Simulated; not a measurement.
Relaxed bulk TePt:

```cif
data_structure
_symmetry_space_group_name_H-M 'R-3m:H'
_symmetry_Int_Tables_number 166
_cell_length_a 3.9716
_cell_length_b 3.9716
_cell_length_c 19.6440
_cell_angle_alpha 90.000
_cell_angle_beta 90.000
_cell_angle_gamma 120.000
_cell_volume 268.35
loop_
_atom_site_label
_atom_site_type_symbol
_atom_site_symmetry_multiplicity
_atom_site_Wyckoff_symbol
_atom_site_fract_x
_atom_site_fract_y
_atom_site_fract_z
_atom_site_occupancy
Te1 Te 6 c 0.66667 0.33333 0.93385 1
Pt1 Pt 6 c 0.00000 0.00000 0.87071 1
```

Miller indices refer to the conventional cell of R-3m (No. 166), a = 3.972 Å, b = 3.972 Å, c = 19.644 Å, α = 90.00°, β = 90.00°, γ = 120.00°.

The (001) slab of 6 planes, 9.1 Å thick with 15 Å of vacuum as cut; outer planes Te (top) and Te (bottom).

Method: DFT PBE+D3(BJ), scalar-relativistic, plane waves, PAW. Plane waves to 420 eV, a k mesh through Γ of 9×9×1 on the computed 6-atom cell and Gaussian smearing (0.10 eV); no spin polarisation. The cell repeats along c with a dipole correction in the vacuum.

The slab isn't stoichiometric (Te2Pt), so its surface energy depends on the chemical potentials and isn't given. The slab's middle planes relax by over 3 % too, so it holds no bulk-like region.

With the atoms at the bulk's places:

- Work function: 5.43 eV

Q: What changes when all atoms relax within this surface cell and its symmetry?

A: The energy falls by 0.240 J/m² a face, and the largest move is 0.37 Å.

| Item | Value |
| --- | --- |
| Work function | 4.97 eV |

```
plane (bottom to top) atoms spacing to next, bulk (Å) relaxed (Å) change (%)
                    1     Te                      2.599        2.103       -19.1
                    2     Te                      1.240        1.412       +13.9
                    3     Pt                      1.469        1.383        -5.9
                    4     Pt                      1.240        1.412       +13.9
                    5     Te                      2.599        2.103       -19.1
                    6     Te
```

Spin-orbit coupling is left out, which matters for the bands of heavy elements.

Wall-clock times, where recorded: PBE+D3(BJ) single point (2 runs, 4 to 6 atoms), 11 to 27 s each on one thread; PBE+D3(BJ) cell relaxation (4 atoms), 37 s on 4 threads; PBE+D3(BJ) relaxation (6 atoms), 3.1 min on one thread. They ran on Intel Xeon 6975P-C (Granite Rapids), where recorded. The times give a sense of scale, and aren't a controlled comparison. Some hosts were shared with other jobs. The program was a development build.
